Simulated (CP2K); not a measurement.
# Ta2C (P-3m1) in CP2K: equation of state

How stiff is Ta2C in PBE, and what volume does it want? The cell is scaled to several volumes.

Program: CP2K 2026.2. These are calculated values, not measurements. Logs are shortened: lines on timing, memory, paths and dates and some standing lists are left out, and cuts for length are marked.

## Step 1: Starting point

It takes space group P-3m1 (No. 164, trigonal). Conventional cell: a = 3.106 Å, b = 3.106 Å, c = 4.946 Å, α = 90.00°, β = 90.00°, γ = 120.00°. Ta (site symmetry 3m) has 3 C at 2.18 Å as nearest neighbours. Around C (site symmetry -3m) lie 6 Ta at 2.18 Å.

## Step 2: Single point, PBE, 13.77 Å³/atom

ta2c_eos.inp reads:

```
&GLOBAL
  PROJECT ta2c_eos
  RUN_TYPE ENERGY_FORCE
  PRINT_LEVEL LOW
&END GLOBAL
&FORCE_EVAL
  METHOD QS
  STRESS_TENSOR ANALYTICAL
  &DFT
    BASIS_SET_FILE_NAME BASIS_MOLOPT_UZH
    POTENTIAL_FILE_NAME POTENTIAL_UZH
    &MGRID
      CUTOFF 450
      REL_CUTOFF 60
      NGRIDS 5
    &END MGRID
    &QS
      METHOD GPW
      EPS_DEFAULT 1.0E-10
    &END QS
    &KPOINTS
      SCHEME MONKHORST-PACK 10 10 6
      GAMMA_CENTERED T
      SYMMETRY T
      SYMMETRY_BACKEND SPGLIB
    &END KPOINTS
    &SCF
      SCF_GUESS ATOMIC
      EPS_SCF 1.0E-6
      MAX_SCF 100
      ADDED_MOS 18
      CHOLESKY OFF
      EPS_EIGVAL 1.0E-7
      &DIAGONALIZATION ON
        ALGORITHM STANDARD
      &END DIAGONALIZATION
      &MIXING ON
        METHOD BROYDEN_MIXING
        ALPHA 0.4
        BETA 1.5
        NBUFFER 8
      &END MIXING
      &SMEAR ON
        METHOD FERMI_DIRAC
        ELECTRONIC_TEMPERATURE [K] 580.226
      &END SMEAR
    &END SCF
    &XC
      &XC_FUNCTIONAL
        &GGA_X_PBE
        &END GGA_X_PBE
        &GGA_C_PBE
        &END GGA_C_PBE
      &END XC_FUNCTIONAL
    &END XC
    &PRINT
      &KPOINTS ON
      &END KPOINTS
      &MULLIKEN ON
      &END MULLIKEN
      &MO ON
        ENERGIES T
        OCCUPATION_NUMBERS T
        &EACH
          QS_SCF 0
        &END EACH
        ADD_LAST NUMERIC
      &END MO
    &END PRINT
  &END DFT
  &SUBSYS
    &CELL
      A 3.1059000000 0.0000000000 0.0000000000
      B -1.5529500000 2.6897883016 0.0000000000
      C 0.0000000000 0.0000000000 4.9464000000
      PERIODIC XYZ
    &END CELL
    &COORD
      SCALED
      Ta  0.6666666667 0.3333333333 0.7479900000
      Ta  0.3333333333 0.6666666667 0.2520100000
      C   0.0000000000 0.0000000000 0.0000000000
    &END COORD
    &KIND Ta
      BASIS_SET TZVP-MOLOPT-PBE-GTH-q13
      POTENTIAL GTH-PBE-q13
    &END KIND
    &KIND C
      BASIS_SET TZVP-MOLOPT-PBE-GTH-q4
      POTENTIAL GTH-PBE-q4
    &END KIND
    &PRINT
      &ATOMIC_COORDINATES ON
      &END ATOMIC_COORDINATES
      &CELL ON
      &END CELL
    &END PRINT
  &END SUBSYS
  &PRINT
    &FORCES ON
    &END FORCES
    &STRESS_TENSOR ON
    &END STRESS_TENSOR
  &END PRINT
&END FORCE_EVAL
```

Potentials or basis: POTENTIAL_UZH Ta GTH-PBE-q13, C GTH-PBE-q4; TZVP-MOLOPT-PBE-GTH basis.

Started as:

```sh
$ OMP_NUM_THREADS=1 cp2k.psmp -i ta2c_eos.inp -o ta2c_eos.out
```

ta2c_eos.out:

```text

 CP2K| version string:                                       CP2K version 2026.2
 CP2K| Input file name                                              ta2c_eos.inp

 GLOBAL| Force Environment number                                              1
 GLOBAL| Basis set file name                                    BASIS_MOLOPT_UZH
 GLOBAL| Potential file name                                       POTENTIAL_UZH
 GLOBAL| MM Potential file name                                     MM_POTENTIAL
 GLOBAL| Coordinate file name                                      __STD_INPUT__
 GLOBAL| Method name                                                        CP2K
 GLOBAL| Project name                                                   ta2c_eos
 GLOBAL| Run type                                                   ENERGY_FORCE
 GLOBAL| FFT library                                                       FFTW3
[... 8 lines left out ...]
 GLOBAL| CPU model name                                                  UNKNOWN

 CELL| Volume [angstrom^3]:                                            41.323282
 CELL| Vector a [angstrom]:       3.106     0.000     0.000   |a| =     3.105900
 CELL| Vector b [angstrom]:      -1.553     2.690     0.000   |b| =     3.105900
 CELL| Vector c [angstrom]:       0.000     0.000     4.946   |c| =     4.946400
 CELL| Angle (b,c), alpha [degree]:                                    90.000000
 CELL| Angle (a,c), beta  [degree]:                                    90.000000
 CELL| Angle (a,b), gamma [degree]:                                   120.000000
 CELL| Numerically orthorhombic:                                              NO
 CELL| Periodicity                                                           XYZ

 CELL_REF| Volume [angstrom^3]:                                        41.323282
 CELL_REF| Vector a [angstrom     3.106     0.000     0.000   |a| =     3.105900
 CELL_REF| Vector b [angstrom    -1.553     2.690     0.000   |b| =     3.105900
 CELL_REF| Vector c [angstrom     0.000     0.000     4.946   |c| =     4.946400
 CELL_REF| Angle (b,c), alpha [degree]:                                90.000000
 CELL_REF| Angle (a,c), beta  [degree]:                                90.000000
 CELL_REF| Angle (a,b), gamma [degree]:                               120.000000
 CELL_REF| Numerically orthorhombic:                                          NO
 CELL_REF| Periodicity                                                       XYZ
[... 9 lines left out ...]
 TOTAL NUMBERS AND MAXIMUM NUMBERS

  Total number of            - Atomic kinds:                                   2
                             - Atoms:                                          3
                             - Shell sets:                                     3
                             - Shells:                                        29
                             - Primitive Cartesian functions:                 17
                             - Cartesian basis functions:                    100
                             - Spherical basis functions:                     87

  Maximum angular momentum of- Orbital basis functions:                        3
                             - Local part of the GTH pseudopotential:          2
[... 105 lines left out ...]
     4 Broy./Diag. 0.40E+00    8.3     0.01395286      -122.3137088593  3.02E-01
     5 Broy./Diag. 0.40E+00    8.2     0.00546588      -122.1488640852  1.65E-01
     6 Broy./Diag. 0.40E+00    8.2     0.00149607      -122.1176062119  3.13E-02
     7 Broy./Diag. 0.40E+00    8.2     0.00063157      -122.1215313988 -3.93E-03
     8 Broy./Diag. 0.40E+00    8.2     0.00020281      -122.1222708183 -7.39E-04
     9 Broy./Diag. 0.40E+00    8.3     0.00004349      -122.1222980569 -2.72E-05
    10 Broy./Diag. 0.40E+00    8.3     0.00002543      -122.1221301317  1.68E-04
    11 Broy./Diag. 0.40E+00    8.4     0.00000301      -122.1221396286 -9.50E-06
    12 Broy./Diag. 0.40E+00    8.3     0.00000313      -122.1221692270 -2.96E-05
    13 Broy./Diag. 0.40E+00    8.4     0.00000041      -122.1221821342 -1.29E-05

  *** SCF run converged in    13 steps ***

  Electronic density on regular grids:        -29.9999999999        0.0000000001
  Core density on regular grids:               29.9999999968       -0.0000000032
  Total charge density on r-space grids:       -0.0000000031
  Total charge density g-space grids:          -0.0000000031

  Overlap energy of the core charge distribution:               0.00000001276330
  Self energy of the core charge distribution:               -186.60465687985831
  Core Hamiltonian energy:                                     41.23595693309569
  Hartree energy:                                              38.73642522875065
  Exchange-correlation energy:                                -15.48962255780386
  Electronic entropic energy:                                  -0.00028487107955
  Fermi energy:                                                 0.49239712431334

  Total energy:                                              -122.12218213420212
  Total energy (extrapolated to T->0):                       -122.12203969866235

 MO| EIGENVALUES AND OCCUPATION NUMBERS FOR K POINT 1
 MO|
 MO|  Index      Eigenvalue [a.u.]        Eigenvalue [eV]             Occupation
 MO|      1              -1.993123             -54.235642               2.000000
 MO|      2              -1.992865             -54.228623               2.000000
 MO|      3              -0.790027             -21.497725               2.000000
 MO|      4              -0.787399             -21.426209               2.000000
 MO|      5              -0.780129             -21.228394               2.000000
 MO|      6              -0.775796             -21.110470               2.000000
[... 532 lines left out ...]
 MO|     32               1.285222              34.972675               0.000000
 MO|     33               1.323242              36.007255               0.000000
 MO| Sum:                                                              30.016906
 MO| E(Fermi):            0.492397 a.u.         13.398807 eV

 [... the levels of further k-points ...]

 !-----------------------------------------------------------------------------!
                     Mulliken Population Analysis

 #  Atom  Element  Kind  Atomic population                           Net charge
       1     Ta       1         12.999030                              0.000970
       2     Ta       1         12.999029                              0.000971
       3     C        2          4.001940                             -0.001940
 # Total charge                             30.000000                  0.000000

 !-----------------------------------------------------------------------------!

 ENERGY| Total FORCE_EVAL ( QS ) energy [hartree]           -122.122181324489290

 FORCES| Atomic forces [hartree/bohr]
 FORCES|   Atom     x               y               z               |f|
 FORCES|      1  2.89612826E-10 -2.87040082E-09 -2.46065308E-03   2.46065308E-03
 FORCES|      2 -3.66880322E-10  2.81543993E-09  2.46065291E-03   2.46065291E-03
 FORCES|      3  9.06835077E-11  3.45775503E-11 -2.69824034E-10   2.86747476E-10
 FORCES| Sum     1.34160117E-11 -2.03833413E-11 -4.48117359E-10
 FORCES| Total atomic force                                       4.48781280E-10

 STRESS| Analytical stress tensor [bar]
 STRESS|                        x                   y                   z
 STRESS|      x        2.10221789148E+04  -6.62182312305E-02  -1.71357323547E-03
 STRESS|      y       -6.62182312305E-02   2.10218732588E+04   3.48764772408E-02
 STRESS|      z       -1.71357323547E-03   3.48764772408E-02   1.83858197725E+04
 STRESS| 1/3 Trace                                             2.01432906487E+04
 STRESS| Determinant                                           8.12516408083E+12

 STRESS| Eigenvectors and eigenvalues of the analytical stress tensor [bar]
 STRESS|                        1                   2                   3
 STRESS| Eigenvalues   1.83858197721E+04   2.10218595302E+04   2.10221926439E+04
 STRESS|      x           0.000000649645      0.203012927614      0.979176057316
 STRESS|      y          -0.000013230549      0.979176057232     -0.203012927588
 STRESS|      z           0.999999999912      0.000012823150     -0.000003322089
```

Run time: 2.2 min. Hardware: 1 thread of Arm Neoverse V1, shared host; peak memory 0.44 GiB.

Results:

```
Free energy            : -3323.1136 eV
Pressure               : 2.0 GPa
Largest force          : 0.127 eV/Å
Band gap on the k mesh : none (metal or under the smearing width)
```

Caveat: Mulliken charges move with the basis; the basis of atomic orbitals isn't converged, which shifts pressures, moduli and gaps.

## Step 3: Single point, PBE, 13.50 Å³/atom (volume scaled by 0.98)

Changes to ta2c_eos.inp since step 2:

```diff
@@ -11,2 +11,3 @@
     POTENTIAL_FILE_NAME POTENTIAL_UZH
+    WFN_RESTART_FILE_NAME previous-RESTART.kp
     &MGRID
@@ -27,3 +28,3 @@
     &SCF
-      SCF_GUESS ATOMIC
+      SCF_GUESS RESTART
       EPS_SCF 1.0E-6
@@ -72,5 +73,5 @@
     &CELL
-      A 3.1059000000 0.0000000000 0.0000000000
-      B -1.5529500000 2.6897883016 0.0000000000
-      C 0.0000000000 0.0000000000 4.9464000000
+      A 3.0850544055 0.0000000000 0.0000000000
+      B -1.5425272027 2.6717354872 0.0000000000
+      C 0.0000000000 0.0000000000 4.9132016843
       PERIODIC XYZ
```

Potentials or basis: POTENTIAL_UZH Ta GTH-PBE-q13, C GTH-PBE-q4; TZVP-MOLOPT-PBE-GTH basis.

Started as:

```sh
$ OMP_NUM_THREADS=1 cp2k.psmp -i ta2c_eos.inp -o ta2c_eos.out
```

Wall time 1.8 min (1 thread of Arm Neoverse V1, shared host); peak memory 0.44 GiB.

Results (log left out):

- Free energy: -3323.0880 eV
- Pressure: 8.0 GPa
- Largest force: 0.302 eV/Å
- Band gap on the k mesh: none (metal or under the smearing width)
- Mulliken charges: Ta -0.01; C +0.03 e

Caveat: Mulliken charges move with the basis; the basis of atomic orbitals isn't converged, which shifts pressures, moduli and gaps.

## Step 4: Single point, PBE, 14.05 Å³/atom (volume scaled by 1.02)

Changes to ta2c_eos.inp since step 3:

```diff
@@ -73,5 +73,5 @@
     &CELL
-      A 3.0850544055 0.0000000000 0.0000000000
-      B -1.5425272027 2.6717354872 0.0000000000
-      C 0.0000000000 0.0000000000 4.9132016843
+      A 3.1264694736 0.0000000000 0.0000000000
+      B -1.5632347368 2.7076019883 0.0000000000
+      C 0.0000000000 0.0000000000 4.9791585706
       PERIODIC XYZ
```

Started as:

```sh
$ OMP_NUM_THREADS=1 cp2k.psmp -i ta2c_eos.inp -o ta2c_eos.out
```

It took 1.7 min on 1 thread of Arm Neoverse V1, shared host; peak memory 0.43 GiB.

The run converged. Its results:

| Property | Result |
| --- | --- |
| Free energy | -3323.1098 eV |
| Pressure | -3.4 GPa |
| Largest force | 0.036 eV/Å |
| Band gap on the k mesh | none (metal or under the smearing width) |
| Mulliken charges | Ta +0.02; C -0.03 e |

Caveat: Mulliken charges move with the basis; the basis of atomic orbitals isn't converged, which shifts pressures, moduli and gaps.

## Step 5: Single point, PBE, 13.22 Å³/atom (volume scaled by 0.96)

Changes to ta2c_eos.inp since step 4:

```diff
@@ -73,5 +73,5 @@
     &CELL
-      A 3.1264694736 0.0000000000 0.0000000000
-      B -1.5632347368 2.7076019883 0.0000000000
-      C 0.0000000000 0.0000000000 4.9791585706
+      A 3.0639232327 0.0000000000 0.0000000000
+      B -1.5319616163 2.6534353547 0.0000000000
+      C 0.0000000000 0.0000000000 4.8795485618
       PERIODIC XYZ
```

Started as:

```sh
$ OMP_NUM_THREADS=1 cp2k.psmp -i ta2c_eos.inp -o ta2c_eos.out
```

Run time: 1.9 min. Hardware: 1 thread of Arm Neoverse V1, shared host; peak memory 0.44 GiB.

Results (log left out):

| Item | Value |
| --- | --- |
| Free energy | -3323.0299 eV |
| Pressure | 14.6 GPa |
| Largest force | 0.492 eV/Å |
| Band gap on the k mesh | none (metal or under the smearing width) |
| Mulliken charges | Ta -0.03; C +0.06 e |

Caveat: Mulliken charges move with the basis; the basis of atomic orbitals isn't converged, which shifts pressures, moduli and gaps.

## Step 6: Single point, PBE, 14.33 Å³/atom (volume scaled by 1.04)

Changes to ta2c_eos.inp since step 5:

```diff
@@ -73,5 +73,5 @@
     &CELL
-      A 3.0639232327 0.0000000000 0.0000000000
-      B -1.5319616163 2.6534353547 0.0000000000
-      C 0.0000000000 0.0000000000 4.8795485618
+      A 3.1467717923 0.0000000000 0.0000000000
+      B -1.5733858962 2.7251843121 0.0000000000
+      C 0.0000000000 0.0000000000 5.0114916751
       PERIODIC XYZ
```

Potentials or basis: POTENTIAL_UZH Ta GTH-PBE-q13, C GTH-PBE-q4; TZVP-MOLOPT-PBE-GTH basis.

Started as:

```sh
$ OMP_NUM_THREADS=1 cp2k.psmp -i ta2c_eos.inp -o ta2c_eos.out
```

Wall time 1.9 min (1 thread of Arm Neoverse V1, shared host); peak memory 0.44 GiB.

Results (log left out):

```yaml
Free_energy: -3323.0795 eV
Pressure: -8.3 GPa
Largest_force: 0.185 eV/Å
Band_gap_on_the_k_mesh: none (metal or under the smearing width)
Mulliken_charges: Ta +0.03; C -0.07 e
```

Caveat: Mulliken charges move with the basis; the basis of atomic orbitals isn't converged, which shifts pressures, moduli and gaps.

## Step 7: Single point, PBE, 12.95 Å³/atom (volume scaled by 0.94)

Changes to ta2c_eos.inp since step 6:

```diff
@@ -73,5 +73,5 @@
     &CELL
-      A 3.1467717923 0.0000000000 0.0000000000
-      B -1.5733858962 2.7251843121 0.0000000000
-      C 0.0000000000 0.0000000000 5.0114916751
+      A 3.0424964951 0.0000000000 0.0000000000
+      B -1.5212482475 2.6348792556 0.0000000000
+      C 0.0000000000 0.0000000000 4.8454247282
       PERIODIC XYZ
```

Started as:

```sh
$ OMP_NUM_THREADS=1 cp2k.psmp -i ta2c_eos.inp -o ta2c_eos.out
```

Wall time 2 min (1 thread of Arm Neoverse V1, shared host); peak memory 0.45 GiB.

The run converged. Its results:

```
Free energy            : -3322.9359 eV
Pressure               : 22.0 GPa
Largest force          : 0.699 eV/Å
Band gap on the k mesh : none (metal or under the smearing width)
Mulliken charges       : Ta -0.04; C +0.09 e
```

Caveat: Mulliken charges move with the basis; the basis of atomic orbitals isn't converged, which shifts pressures, moduli and gaps.

(Continued in part 2 of 2.)
